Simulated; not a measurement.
ZnPt:

```
CELL_PARAMETERS angstrom
2.86400 0.00000 0.00000
0.00000 2.86400 0.00000
0.00000 0.00000 3.51000
ATOMIC_POSITIONS crystal
Pt 0.00000 0.00000 0.00000
Zn 0.50000 0.50000 0.50000
```

Base run:

| Property | Result |
| --- | --- |
| Program | unnamed code |
| Functional | PBEsol |
| Potentials or basis | built-in PAW |
| Cutoff | 420 eV (not typed: the program's choice for these potentials) |
| k mesh | 9 × 9 × 8 |
| Occupations | fermi-dirac, width 0.05 eV |
| Spin | no spin polarisation |

Its results: band gap on the k mesh none (metal or under the smearing width); pressure -5.8 GPa.

Task: After a change of settings the same cell gave: band gap on the k mesh none (metal or under the smearing width); pressure 6.8 GPa. Which change was it?
A. functional from PBEsol to PBE
B. functional from PBEsol to r2SCAN; cutoff from 420 eV (not typed: the program's choice for these potentials) to 500 eV (not typed: the program's choice for these potentials)
C. functional from PBEsol to RPBE
D. functional from PBEsol to LDA

Result: C.

RPBE binds less tightly than PBEsol, so the same cell stands under more pressure.

Caveats: spin-orbit coupling is left out, which moves the levels of the heavy elements; the PAW data sets come from PBE, with cores solved anew for the run's functional, which leaves a small shift of forces and pressure.

Timing: 7 timed runs behind this (inputs of 2 atoms) needed 1.9 to 6.3 s of wall time each (median 2 s), on 2 threads of Arm Neoverse V1 or Arm Neoverse V2. For example: LDA band structure, 1.9 s; RPBE band structure, 2 s; PBE band structure, 2 s; PBEsol band structure, 2.4 s; r2SCAN band structure, 6.3 s. This isn't a like-for-like benchmark. The hosts were shared, and the program was a development build.
